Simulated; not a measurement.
# Does relaxation matter for the field gradients of MgSe₂O₅?

Start: a computed structure from the Materials Project (it need not be an observed phase), atoms as given.

```cif
data_MgSe2O5
_symmetry_space_group_name_H-M 'Pbcn'
_symmetry_Int_Tables_number 60
_cell_length_a 6.8256
_cell_length_b 10.3952
_cell_length_c 6.0184
_cell_angle_alpha 90.000
_cell_angle_beta 90.000
_cell_angle_gamma 90.000
loop_
_atom_site_label
_atom_site_type_symbol
_atom_site_symmetry_multiplicity
_atom_site_Wyckoff_symbol
_atom_site_fract_x
_atom_site_fract_y
_atom_site_fract_z
Mg Mg 4 c 0.0000 0.5605 0.7500
Se Se 8 d 0.1326 0.8457 0.5291
O13 O 4 c 0.5000 0.5683 0.2500
O17 O 8 d 0.1918 0.7085 0.6579
O25 O 8 d 0.3423 0.0674 0.0474
```

One atom of each set is listed.

The numbers come from a DFT calculation (PBE, plane waves and PAW, scalar-relativistic, 420 eV cutoff, Γ-centred 3×2×4 k-points, Fermi–Dirac smearing 0.02 eV).

The largest force at the start is 0.50 eV/Å. Relaxing the ions at fixed cell moves them by 0.026 Å at most (atom 20, O) and 0.018 Å rms.

```
site  moved (Å)                                               first shell before                                                first shell after  V_zz before (10²¹ V/m²)  η before
  Mg      0.007                                               6 O at 2.09–2.10 Å                                               6 O at 2.08–2.10 Å                    -0.51      0.20
  Se      0.013                                               3 O at 1.67–1.84 Å                                               3 O at 1.69–1.86 Å                    -34.6      0.47
 O13      0.018                                       2 Se at 1.84 Å, angle 122°                                       2 Se at 1.86 Å, angle 121°                    13.84      0.83
 O17      0.026  1 Se at 1.67 Å, 1 Mg at 2.09 Å, angle 127°; also 1 Se at 2.60 Å  1 Se at 1.69 Å, 1 Mg at 2.10 Å, angle 126°; also 1 Se at 2.57 Å                    13.28      0.04
 O25      0.016                              1 Se at 1.70 Å, 2 Mg at 2.09–2.10 Å                              1 Se at 1.71 Å, 2 Mg at 2.08–2.09 Å                    13.73      0.25
```

**Question.** What are V_zz and η after the relaxation?

**Answer.** 

| site | V_zz after | η after | change of V_zz |
| --- | --- | --- | --- |
| Mg | -0.61 | 0.09 | -0.10 |
| Se | -33.7 | 0.46 | +0.88 |
| O13 | 13.60 | 0.91 | -0.24 |
| O17 | 13.43 | 0.04 | +0.15 |
| O25 | 13.95 | 0.24 | +0.22 |

The largest change of V_zz is on Se, from -34.6 to -33.7. In per cent, |V_zz| changes by +19 on Mg, -3 on Se, -2 to +2 on O (all sites that start above 0.5).

Before: At this cell the principal stresses reach 5 GPa in size with PBE, which can matter for small gradients.

Timing: of two timed runs behind this (inputs of 32 atoms), the shorter took 68 s of wall time and the longer 3.7 min, on one thread of Intel Xeon Platinum 8488C (Sapphire Rapids). Launch command: `dft run input.yaml --threads 1 --pin off --max-ram 3072MiB --backend cpu --events-out ev --progress --plain --runs-dir out`. The hosts were shared, and the program was a development build.
